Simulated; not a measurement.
Computed with an electronic-structure code, DFT PBE, scalar-relativistic, plane waves, PAW. All cells share a 420 eV cutoff and Γ-centred k meshes spaced about 0.3 Å⁻¹ or finer (0.25 for metals, 2π included). Collinear spin in cells that started with moments and kept them past the coarse steps, no spin elsewhere.

Temperature and zero-point effects are left out. All come from trial cells, and lower structures may exist.

Task: Order these relaxed structures of FeSb by energy, lowest first, with the energy over the lowest of them.
A.

```cif
data_structure
_symmetry_space_group_name_H-M 'P4/nmm:1'
_symmetry_Int_Tables_number 129
_cell_length_a 3.1761
_cell_length_b 3.1761
_cell_length_c 7.8637
_cell_angle_alpha 90.000
_cell_angle_beta 90.000
_cell_angle_gamma 90.000
_cell_volume 79.32
loop_
_atom_site_label
_atom_site_type_symbol
_atom_site_symmetry_multiplicity
_atom_site_Wyckoff_symbol
_atom_site_fract_x
_atom_site_fract_y
_atom_site_fract_z
_atom_site_occupancy
Fe1 Fe 2 c 0.00000 0.50000 0.57359 1
Sb1 Sb 2 c 0.00000 0.50000 0.21500 1
```

B.

```cif
data_structure
_symmetry_space_group_name_H-M 'P6/mmm'
_symmetry_Int_Tables_number 191
_cell_length_a 5.4180
_cell_length_b 5.4180
_cell_length_c 4.3720
_cell_angle_alpha 90.000
_cell_angle_beta 90.000
_cell_angle_gamma 120.000
_cell_volume 111.15
loop_
_atom_site_label
_atom_site_type_symbol
_atom_site_symmetry_multiplicity
_atom_site_Wyckoff_symbol
_atom_site_fract_x
_atom_site_fract_y
_atom_site_fract_z
_atom_site_occupancy
Fe1 Fe 3 f 0.50000 0.00000 0.00000 1
Sb1 Sb 2 d 0.33333 0.66667 0.50000 1
Sb2 Sb 1 a 0.00000 0.00000 0.00000 1
```

C.

```cif
data_structure
_symmetry_space_group_name_H-M 'P6_3/mmc'
_symmetry_Int_Tables_number 194
_cell_length_a 4.0261
_cell_length_b 4.0261
_cell_length_c 5.0042
_cell_angle_alpha 90.000
_cell_angle_beta 90.000
_cell_angle_gamma 120.000
_cell_volume 70.25
loop_
_atom_site_label
_atom_site_type_symbol
_atom_site_symmetry_multiplicity
_atom_site_Wyckoff_symbol
_atom_site_fract_x
_atom_site_fract_y
_atom_site_fract_z
_atom_site_occupancy
Fe1 Fe 2 a 0.00000 0.00000 0.00000 1
Sb1 Sb 2 c 0.33333 0.66667 0.25000 1
```

Result: C (0 meV/atom), A (62 meV/atom), B (109 meV/atom). Forms: C nickel arsenide type, P6_3/mmc, moments up to 1.4 μB; A P4/nmm, moments up to 2.5 μB; B CoSn type, P6/mmm, moments up to 2.2 μB. Counting Sb atoms around Fe (those within 1.25 times the shortest such distance or 1.15 times the sum of covalent radii): C has Fe 6; A has Fe 5; B has Fe 6. Even the lowest lies +0.03 eV/atom against the elements.

Weakly bound directions are ill-defined at this level, which has no dispersion term (P4/nmm), and this can change margins and order among such cells. Spin–orbit coupling, which can matter for Sb, is left out. The magnetic state reached may not be the lowest. Cells relaxed within their symmetry can be saddle points. The P6_3/mmc cell has the structure into which a cell as deposited in COD relaxes. Some types were kept out of the candidates beforehand, so the set may lack a known form.

Run times: 8 of the runs behind this (PBE cell relaxation; inputs of 4 to 6 atoms) took 73 s to 4 min of wall time each (median 3 min), on one thread of Arm Neoverse V1. Launch command: `dft run input.yaml --threads 1 --pin off --max-ram 2560MiB --backend cpu --events-out ev --progress --plain --runs-dir out`. The hosts were shared, and the program was a development build.
